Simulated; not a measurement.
# AlP: independent-particle optics

How does AlP absorb light if electrons and holes don't interact? Plan: HSE06 for the gap; optics with PBE on 6×6×6; optics with r2SCAN on 6×6×6; optics with PBE and scissors to the HSE06 gap on 6×6×6.

The COD entry's cell or inner coordinates are ideal or old and differ from later refinements, so a difference from it is no clean test against experiment.

Program: an electronic-structure code. Level of theory: plane waves, PAW; no local fields, no excitons. These are calculated values, not measurements.

1 further run of the same task is left out (it didn't finish). Runs told in other sessions of the task aren't counted.

## Step 1: Starting point

The structure is cubic, space group F-43m (No. 216). Conventional cell: a = 5.479 Å, b = 5.479 Å, c = 5.479 Å, α = 90.00°, β = 90.00°, γ = 90.00°. Al (site symmetry -43m) has 4 P at 2.37 Å in its first shell of neighbours. P (site symmetry -43m) has 4 Al at 2.37 Å in its first shell of neighbours.

As a file:

```
Al P
1.0
     0.00000    2.73926    2.73926
     2.73926    0.00000    2.73926
     2.73926    2.73926    0.00000
Al P
1 1
Cartesian
  0.0000 0.0000 0.0000
  1.3696 1.3696 1.3696
```

Cell and atoms come from an earlier r2SCAN relaxation.

## Step 2: HSE06 levels at special points

input.yaml reads:

```yaml
crystal:
  lattice:
    - [0.0, 2.7392607946, 2.7392607946]
    - [2.7392607946, 0.0, 2.7392607946]
    - [2.7392607946, 2.7392607946, 0.0]
  atoms:
    - { symbol: Al, position: [0.0, 0.0, 0.0] }
    - { symbol: P, position: [0.25, 0.25, 0.25] }
kpoints:
  mp_grid: { grid: [4, 4, 4] }
  band_path:
    path:
      - [0.0, 0.0, 0.0]
      - [-0.5, -0.5, 0.0]
      - [-0.375, -0.375, 0.25]
      - [-0.375, 0.0, 0.375]
      - [0.0, 0.0, 0.5]
      - [-0.5, -0.25, 0.25]
      - [0.0, 0.5, 0.5]
    npoints: 1
hamiltonian:
  xc: hse06
scf:
  occupations: { method: fixed }
  n_extra_bands: 4
output:
  forces: true
  stress: true
  eigenvalues: true
```

Launch:

```bash
> dft run input.yaml --threads 4 --pin off --max-ram 3686MiB --backend cpu --events-out ev --progress --plain --runs-dir out
```

After this run come: Optics, PBE; Optics, r2SCAN; Optics, PBE with a scissors shift.

Before running them: what should the planned runs give, taken together? Wanted: ε∞, PBE; ε∞, r2SCAN; tallest peak of ε₂, PBE; tallest peak of ε₂, r2SCAN; HSE06 direct gap.

As calculated:

| quantity | value |
| --- | --- |
| ε∞, PBE | 8.72 |
| ε∞, r2SCAN | 7.65 |
| ε∞, PBE + 0.96 eV scissors | 7.47 |
| tallest peak of ε₂, PBE | 40.4 at 4.50 eV |
| tallest peak of ε₂, r2SCAN | 36.4 at 4.95 eV |
| tallest peak of ε₂, PBE + 0.96 eV scissors | 40.3 at 5.45 eV |
| HSE06 direct gap | 4.18 eV |

PBE + 0.96 eV scissors has the widest direct gap (4.18 eV) and PBE the narrowest (3.22 eV); ε∞ is 7.47 and 8.72: a wider gap screens less. Local fields and excitons are left out: both change ε∞, and without excitons the onset lacks its lines.

**Sources of the measured values.**

From a printed reference work, textbook, for a bulk crystal of AlP: high-frequency dielectric constant 7.56.

Time and hardware: 4 timed runs behind this (inputs of 2 atoms) took 2 to 6.6 s of wall time each, on 4 threads of Arm Neoverse V1. Among them: HSE06 single point, 6.6 s. The hosts were shared with other jobs. The program was a development build.
